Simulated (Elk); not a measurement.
# YHg (Pm-3m): loss function against momentum transfer

```yaml
crystal:
  lattice:
    - [3.68000, 0.00000, 0.00000]
    - [0.00000, 3.68000, 0.00000]
    - [0.00000, 0.00000, 3.68000]
  atoms:
    - { symbol: Y, position: [0.50000, 0.50000, 0.50000] }
    - { symbol: Hg, position: [0.00000, 0.00000, 0.00000] }
```

The conventional cell has a = 3.680 Å, b = 3.680 Å, c = 3.680 Å, α = 90.00°, β = 90.00°, γ = 90.00°. Around Y (atom 1) lie 8 Hg at 3.19 Å. Hg (atom 2) is surrounded by 8 Y at 3.19 Å.

Unless marked otherwise, the numbers come from PBEsol, all-electron APW+lo in Elk 11.2.3 with local patches, scalar-relativistic. k mesh 6×6×6, line width of 0.136 eV, RKmax 7.5. Cell and positions are as listed in the database, not relaxed.

Random-phase approximation with local fields up to 2.5 bohr⁻¹ and an energy cutoff (emaxrf) of 36 eV, q along [111], window to 25 eV, curves smoothed by a further Gaussian of 0.3 eV.

(1) Where does the highest loss peak inside the window lie at each momentum transfer?

(2) Tabulate −Im 1/ε(q, E).

## Answers

(1) 

```json
{"q (Å⁻¹)": "0.493", "peak (eV)": "13.77", "height": "1.59"}
{"q (Å⁻¹)": "0.986", "peak (eV)": "16.34", "height": "0.88"}
{"q (Å⁻¹)": "1.479", "peak (eV)": "19.40", "height": "0.56"}
```

The highest peak can change from one feature to another as q grows.

(2) 

| E (eV) | q = 0.49 | q = 0.99 | q = 1.48 |
| --- | --- | --- | --- |
| 0.8 | 0.023 | 0.025 | 0.038 |
| 1.4 | 0.039 | 0.047 | 0.046 |
| 2.0 | 0.072 | 0.067 | 0.058 |
| 2.6 | 0.112 | 0.096 | 0.079 |
| 3.2 | 0.111 | 0.142 | 0.092 |
| 3.8 | 0.145 | 0.122 | 0.078 |
| 4.4 | 0.147 | 0.124 | 0.093 |
| 5.0 | 0.190 | 0.146 | 0.096 |
| 5.6 | 0.207 | 0.160 | 0.117 |
| 6.2 | 0.210 | 0.189 | 0.116 |
| 6.8 | 0.275 | 0.207 | 0.130 |
| 7.4 | 0.281 | 0.214 | 0.137 |
| 8.0 | 0.283 | 0.208 | 0.129 |
| 8.6 | 0.284 | 0.223 | 0.180 |
| 9.2 | 0.294 | 0.290 | 0.229 |
| 9.8 | 0.333 | 0.303 | 0.216 |
| 10.4 | 0.405 | 0.289 | 0.221 |
| 11.0 | 0.535 | 0.340 | 0.257 |
| 11.6 | 0.680 | 0.419 | 0.270 |
| 12.2 | 0.863 | 0.496 | 0.295 |
| 12.8 | 1.280 | 0.625 | 0.304 |
| 13.4 | 1.527 | 0.620 | 0.342 |
| 14.0 | 1.546 | 0.613 | 0.348 |
| 14.6 | 1.117 | 0.677 | 0.339 |
| 15.2 | 0.752 | 0.684 | 0.354 |
| 15.8 | 0.773 | 0.790 | 0.370 |
| 16.4 | 0.762 | 0.881 | 0.412 |
| 17.0 | 0.678 | 0.726 | 0.367 |
| 17.6 | 0.646 | 0.684 | 0.431 |
| 18.2 | 0.698 | 0.771 | 0.439 |
| 18.8 | 0.604 | 0.695 | 0.475 |
| 19.4 | 0.476 | 0.563 | 0.556 |
| 20.0 | 0.414 | 0.461 | 0.498 |
| 20.6 | 0.479 | 0.494 | 0.461 |
| 21.2 | 0.426 | 0.462 | 0.404 |
| 21.8 | 0.316 | 0.370 | 0.367 |
| 22.4 | 0.282 | 0.370 | 0.351 |
| 23.0 | 0.280 | 0.338 | 0.327 |
| 23.6 | 0.363 | 0.422 | 0.380 |
| 24.2 | 0.411 | 0.438 | 0.424 |
| 24.8 | 0.492 | 0.490 | 0.513 |

Known limits: coarse k mesh; no spin-orbit coupling on heavy atoms; filled d bands lie too high at this level, so their transitions start too early; this read-out of Elk was held against a second program or published values on a few crystals only; spectra summed at the mesh points alone; local fields cut at few waves; the k mesh is coarse, so small wiggles aren't features, and a higher peak can lie above the window.

Timing: 3 timed runs behind this (inputs of 2 atoms) took 4.1 to 4.2 min of wall time each, on one thread of Arm Neoverse V2. Launch command: `OMP_NUM_THREADS=1 elk`. The hosts were shared with other jobs.
